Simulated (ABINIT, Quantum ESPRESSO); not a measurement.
# The electronic dielectric constant of SiC

```yaml
crystal:
  lattice:
    - [0.00000, 2.17900, 2.17900]
    - [2.17900, 0.00000, 2.17900]
    - [2.17900, 2.17900, 0.00000]
  atoms:
    - { symbol: Si, position: [0.00000, 0.00000, 0.00000] }
    - { symbol: C, position: [0.75000, 0.75000, 0.75000] }
```

```csv
rung,level,program and potentials,cutoff (eV),k mesh,smearing,task,core time,chip,electronic dielectric constant,miss,notes
GGA,WC,"Quantum ESPRESSO, GBRV 1.5 PBE",612,"8 × 8 × 8, shifted",fixed,dielectric tensor,40 s,Arm Neoverse V1,(a),?,potentials made for PBE
GGA,PBE,"Quantum ESPRESSO, GBRV 1.5 PBE",612,"8 × 8 × 8, shifted",fixed,dielectric tensor,43 s,Arm Neoverse V1,6.94,+6.4 %,-
GGA,WC,"Quantum ESPRESSO, PseudoDojo 0.4.1 SR PBE standard",1116,"6 × 6 × 6, shifted",fixed,phonons,51 s,Intel Xeon 6975P-C Granite Rapids,7.03,+7.8 %,potentials made for PBE; cell relaxed first (10.41 Å³/atom)
GGA,PBE,"Quantum ESPRESSO, GBRV 1.5 PBE",612,"6 × 6 × 6, shifted",fixed,phonons,55 s,Arm Neoverse V2,6.99,+7.2 %,cell relaxed first (10.49 Å³/atom)
GGA,RPBE,"Quantum ESPRESSO, PseudoDojo 0.4.1 SR PBE standard",1116,"6 × 6 × 6, shifted",fixed,phonons,56 s,Intel Xeon 6975P-C Granite Rapids,6.93,+6.3 %,potentials made for PBE; cell relaxed first (10.54 Å³/atom)
GGA,revPBE,"Quantum ESPRESSO, GBRV 1.5 PBE",612,"6 × 6 × 6, shifted",fixed,phonons,58 s,Arm Neoverse V2,6.96,+6.7 %,potentials made for PBE; cell relaxed first (10.53 Å³/atom)
GGA,PBE,"Quantum ESPRESSO, PseudoDojo 0.4 SR PBE stringent",1116,"6 × 6 × 6, shifted",fixed,phonons,61 s,Intel Xeon 6975P-C Granite Rapids,6.92,+6.1 %,-
GGA,PBE,"Quantum ESPRESSO, unnamed-code NC SR PBE",1116,"6 × 6 × 6, shifted",fixed,phonons,82 s,Intel Xeon 6975P-C Granite Rapids,(b),?,-
GGA + dispersion,PBE+D2,"Quantum ESPRESSO, PseudoDojo 0.4.1 SR PBE standard",1116,"6 × 6 × 6, shifted",fixed,phonons,1.8 min,Intel Xeon Platinum 8488C Sapphire Rapids,6.92,+6.1 %,cell relaxed first (10.32 Å³/atom)
non-local van der Waals functional,vdW-DF-cx,"Quantum ESPRESSO, GBRV 1.5 PBE",612,"6 × 6 × 6, shifted",fixed,phonons,4.8 min,Arm Neoverse V2,7.02,+7.7 %,potentials made for PBE; cell relaxed first (10.41 Å³/atom)
GGA,PBEsol,"ABINIT, PseudoDojo NC SR PBEsol v0.4.1 standard",1007,"6 × 6 × 6, 4 shifts",fixed,dielectric tensor,-,Intel Xeon,7.03,+7.8 %,-
LDA,LDA,"Quantum ESPRESSO, PseudoDojo 0.4.1 SR LDA standard",1116,"6 × 6 × 6, shifted",fixed,phonons and Raman activities,19 min,Arm Neoverse V1,6.88,+5.5 %,cell relaxed first (10.11 Å³/atom)
```

Times are single runs on shared hosts and different chips, so they are rough; meshes, cutoffs and the tasks' sizes weigh on the time. All rows: no spin polarisation. Smearing widths are in eV. The cell comes from a database and isn't always the measured one. Meshes differ between rows, which moves values too. All levels ran on this one cell, unrelaxed unless noted. Meshes are those of the run's cell of 2 atoms unless a note names another. Misses use the values as printed. Runs on faulty files, with rough fits or with known faults for this quantity aren't shown. No row holds spin-orbit coupling.

Measured: 6.52 at 300 K (a printed reference work). The runs are for a static lattice.

Estimate the values left out from the other rows.

(a) 7.05, miss +8.1 %; (b) 6.95, miss +6.6 %.

Quantum ESPRESSO was version 7.5.
